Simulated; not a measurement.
# LaFeO3 (Pm-3m): equation of state with a fit

Wanted for LaFeO3 (Pm-3m): an equation of state with a fit.

Computed with an electronic-structure code, driven from Python. Level of theory: DFT PBEsol, plane waves, PAW.

**1. The system**

The structure is cubic, space group Pm-3m (No. 221). The conventional cell has a = 3.890 Å, b = 3.890 Å, c = 3.890 Å, α = 90.00°, β = 90.00°, γ = 90.00°. Around La (site symmetry m-3m) lie 12 O at 2.75 Å. Fe (site symmetry m-3m) is surrounded by 6 O at 1.95 Å. O (site symmetry 4/mmm) has 2 Fe at 1.95 Å and 4 La at 2.75 Å as nearest neighbours.

No structure file is read: the coordinates are typed or built in the script.

**2. The script**

File lafeo3.py:

```python
import dft as az
import numpy as np
from pymatgen.analysis.eos import EOS

config = {
    "xc": "pbesol",
    "smearing": "fermi_dirac",
    "sigma": 0.1,
    "cutoff": 500,
    "kmesh": (6, 6, 6),
}

VECTORS = np.array([
    [3.89, 0.0, 0.0],
    [0.0, 3.89, 0.0],
    [0.0, 0.0, 3.89],
])
SITES = [
    ("La", (0.0, 0.0, 0.0), 0.0),
    ("Fe", (0.5, 0.5, 0.5), 2.4),
    ("O", (0.5, 0.5, 0.0), 0.0),
    ("O", (0.0, 0.5, 0.5), 0.0),
    ("O", (0.5, 0.0, 0.5), 0.0),
]


def crystal_on(cell):
    crystal = az.Crystal(lattice=az.Lattice.of(cell))
    for symbol, position, moment in SITES:
        crystal = crystal.atom(symbol, position, moment=moment or None)
    return crystal

volumes, energies = [], []
for scale in np.linspace(0.88, 1.12, 7):
    cell = VECTORS * scale ** (1 / 3)
    model = (
        crystal_on(cell).calculation()
        .pseudopotentials("paw")
        .functional(config["xc"])
        .occupations(config["smearing"], width=config["sigma"])
        .spin(az.SpinTreatment.COLLINEAR)
        .basis(config["cutoff"])
        .kpoints(*config["kmesh"])
    )
    data = model.run(threads=1).report
    volumes.append(abs(np.linalg.det(cell)) / len(SITES))
    energies.append(data["free_energy_ev"] / len(SITES))
    print(f"V = {volumes[-1]:8.4f} A^3/atom  F = {energies[-1]:.5f} eV/atom")

for form in ["birch_murnaghan"]:
    fit = EOS(eos_name=form).fit(volumes, energies)
    print(f"{form:18s} V0 {fit.v0:8.4f} A^3/atom  B0 {fit.b0_GPa:7.1f} GPa  B1 {fit.b1:5.2f}")
```

**3. The calls as engine input**

The engine receives this input (first run):

```yaml
crystal:
  lattice:
    - [3.727724648794846, 0.0, 0.0]
    - [0.0, 3.727724648794846, 0.0]
    - [0.0, 0.0, 3.727724648794846]
  atoms:
    - { symbol: La, position: [0.0, 0.0, 0.0] }
    - { symbol: Fe, position: [0.5, 0.5, 0.5], spin: 2.4 }
    - { symbol: O, position: [0.5, 0.5, 0.0] }
    - { symbol: O, position: [0.0, 0.5, 0.5] }
    - { symbol: O, position: [0.5, 0.0, 0.5] }
basis:
  ecutwfc: 500.0
kpoints:
  mp_grid:
    grid: [6, 6, 6]
hamiltonian:
  xc: pbesol
  pseudopotentials:
    kind: paw
magnetization:
  spin_polarized: true
scf:
  occupations:
    method: fermi_dirac
    width: 0.1
```

**4. The run**

Launch:

```sh
> python lafeo3.py
```

The program printed:

```text
V =  10.3600 A^3/atom  F = -2459.44176 eV/atom
V =  10.8310 A^3/atom  F = -2459.46570 eV/atom
V =  11.3019 A^3/atom  F = -2459.46659 eV/atom
V =  11.7728 A^3/atom  F = -2459.44677 eV/atom
V =  12.2437 A^3/atom  F = -2459.41038 eV/atom
V =  12.7146 A^3/atom  F = -2459.36120 eV/atom
V =  13.1855 A^3/atom  F = -2459.30168 eV/atom
birch_murnaghan    V0  11.0647 A^3/atom  B0   175.7 GPa  B1  3.86
```

It took 65 s on 1 thread of Arm Neoverse V2, shared host; peak memory 0.58 GiB.

**5. Inputs of later runs**

The engine's inputs for some of the other runs:

Run 5, against run 1:

```diff
@@ -3,3 +3,3 @@
-    - [3.727724648794846, 0.0, 0.0]
-    - [0.0, 3.727724648794846, 0.0]
-    - [0.0, 0.0, 3.727724648794846]
+    - [3.9411900808604896, 0.0, 0.0]
+    - [0.0, 3.9411900808604896, 0.0]
+    - [0.0, 0.0, 3.9411900808604896]
```

Run 6, against run 1:

```diff
@@ -3,3 +3,3 @@
-    - [3.727724648794846, 0.0, 0.0]
-    - [0.0, 3.727724648794846, 0.0]
-    - [0.0, 0.0, 3.727724648794846]
+    - [3.991083859543411, 0.0, 0.0]
+    - [0.0, 3.991083859543411, 0.0]
+    - [0.0, 0.0, 3.991083859543411]
```

Run 7, against run 1:

```diff
@@ -3,3 +3,3 @@
-    - [3.727724648794846, 0.0, 0.0]
-    - [0.0, 3.727724648794846, 0.0]
-    - [0.0, 0.0, 3.727724648794846]
+    - [4.039760411240159, 0.0, 0.0]
+    - [0.0, 4.039760411240159, 0.0]
+    - [0.0, 0.0, 4.039760411240159]
```

**6. What each run gave**

One row for each of the 7 runs:

```tsv
run	volume (Å³/atom)	energy from run 3 (meV/atom)	moment (μB/cell)	SCF cycles	CPU time (s)
1	10.360	24.83	2.46	13	8
2	10.831	0.88	2.75	12	7.2
3	11.302	0.00	3.05	11	8.2
4	11.773	19.82	3.19	11	8.4
5	12.244	56.21	3.36	13	10
6	12.715	105.38	3.53	13	10
7	13.186	164.90	3.64	13	10
```

Energies are free energies F = E - TS of the smeared occupations. 

**7. Results**

| quantity | value |
| --- | --- |
| runs compared | 7 |
| range of energy | 164.90 meV/atom |
| lowest point, volume (Å³/atom) | 11.302 |
| equilibrium volume (fit) | 11.06 Å³/atom |
| bulk modulus (fit) | 176 GPa |

What this shows: A third-order Birch-Murnaghan fit through the 7 points has its minimum at 11.06 Å³ an atom, 6.0 % below the typed cell, with a bulk modulus of 176 GPa. From that minimum the energy rises by 27.2 meV an atom on the compressed side and 167.3 meV on the expanded side. The window is off centre, so dB/dP is rough. Reading the output:
- The magnetic order follows from the starting moments and needn't be the lowest.
- For a metal this k-point mesh is coarse: on a finer one energies can move by several to tens of meV an atom and pressures by half a GPa or more, differences at one mesh by less.
- With one magnetic atom the cell can hold only ferromagnetic order.
- Without a Hubbard U or exact exchange, semilocal functionals often make such 3d compounds metallic or too weakly gapped.
